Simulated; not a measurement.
## One structure, 3 elements: CoSi, CoGe, CoSn

Plane-wave DFT with scalar-relativistic PAW potentials, cutoff 420 eV, Γ-centred meshes chosen by cell and gap, Gaussian smearing with energies taken to zero width. Every cell was relaxed (cell and atoms) in a run of its own, within the symmetry of its start. Functional: PBEsol.

All members share space group Pm-3m and the same sites; only the element on one set of sites changes (Si, Ge, Sn). Members needn't be the stable form of their composition. Energies over the elements, where given, are against the elements' standard states in the same functional (H₂, N₂, O₂ and halogens uncorrected, Hg as a solid). The first member:

Space group Pm-3m (No. 221). a = 2.752 Å, b = 2.752 Å, c = 2.752 Å, α = 90.00°, β = 90.00°, γ = 90.00°
```
atom site symmetry x y z
  Co    1a m-3m  0.0000  0.0000  0.0000
  Si    1b m-3m  0.5000  0.5000  0.5000
```

Task: How do size, gap and binding change down the group?

Result:
```tsv
compound	V (Å³/atom)	a (Å)	energy over elements (eV/atom)	largest moment (μB)
CoSi	10.42	2.752	-0.521	0.47
CoGe	11.84	2.872	-0.085	no spin
CoSn	14.81	3.094	0.118	no spin
```

Over the series the volume grows at each step down the group; all are metallic on the mesh; binding against the elements weakens.

Spin polarisation was left out for CoGe, CoSn (a zero moment there is imposed), and a magnetic state may lie lower. Magnetic cells started from one order each; another order can shift an energy by tens of meV per atom.

Time and hardware: 7 timed runs behind this (inputs of 2 atoms) needed 0.85 to 54 s of wall time each (median 11 s), on 1 to 4 threads of Arm Neoverse V1 or Arm Neoverse V2 (where recorded). Launch command of the longest: `dft run input.yaml --threads 1 --pin off --max-ram 2560MiB --backend cpu --events-out ev --progress --plain --runs-dir out`. Some hosts were shared with other jobs. The program was a development build.
